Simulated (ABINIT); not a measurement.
Write the native input for ABINIT 10.8.3 (patched build) that does the following.

```
Task                : single point
Functional          : PBE0
Potentials or basis : PseudoDojo NC SR PBE v0.4.1 standard
Cutoff              : 952 eV
k mesh              : 6 × 6 × 6
Occupations         : fixed
Spin                : no spin polarisation
Most SCF steps      : 60
```

Crystal: BaO.

```
Ba O
1.0
     0.00000    2.75000    2.75000
     2.75000    0.00000    2.75000
     2.75000    2.75000    0.00000
Ba O
1 1
Cartesian
  0.0000 0.0000 0.0000
  2.7500 2.7500 2.7500
```

These files were run (other wordings do the same):

run.abi

```
# Pseudopotentials
pp_dirpath "./"
pseudos "Ba.upf, O.upf"

# Structure
acell 7.3493098652 7.3493098652 7.3493098652
rprim
     0.0000000000     0.7071067812     0.7071067812
     0.7071067812     0.0000000000     0.7071067812
     0.7071067812     0.7071067812     0.0000000000
ntypat 2
znucl 56 8
natom 2
typat 1 2
xred
     0.0000000000     0.0000000000     0.0000000000
     0.5000000000     0.5000000000     0.5000000000

# Plane-wave basis
ecut 35.0

# k points
kptopt 1
ngkpt 6 6 6
nshiftk 1
shiftk 0.0 0.0 0.0

# Exchange and correlation
ixc 41

# Bands and occupations
nband 10
occopt 1

# SCF cycle
nstep 60
diemac 6.0
toldfe 1.0e-7

# Output
iomode 3
prtwf 0
prtden 0
prteig 0
prtebands 0
prtvol 2
```

Potentials or basis: PseudoDojo NC SR PBE v0.4.1 standard.

Command:

```sh
$ mpirun --bind-to none -np 8 abinit run.abi > log 2>&1
```

Results of the run:

The band gap on the k mesh is 3.91 eV, direct. The valence electrons inside the program's atomic spheres are Ba 5.29; O 6.13.

Caveat: this release of the barium file is off; spin-orbit coupling is left out, which moves the levels of the heavy elements.

Wall time 37 min on 8 MPI ranks on Arm Neoverse V2, with other jobs on the host, peak memory 1.4 GiB a rank.
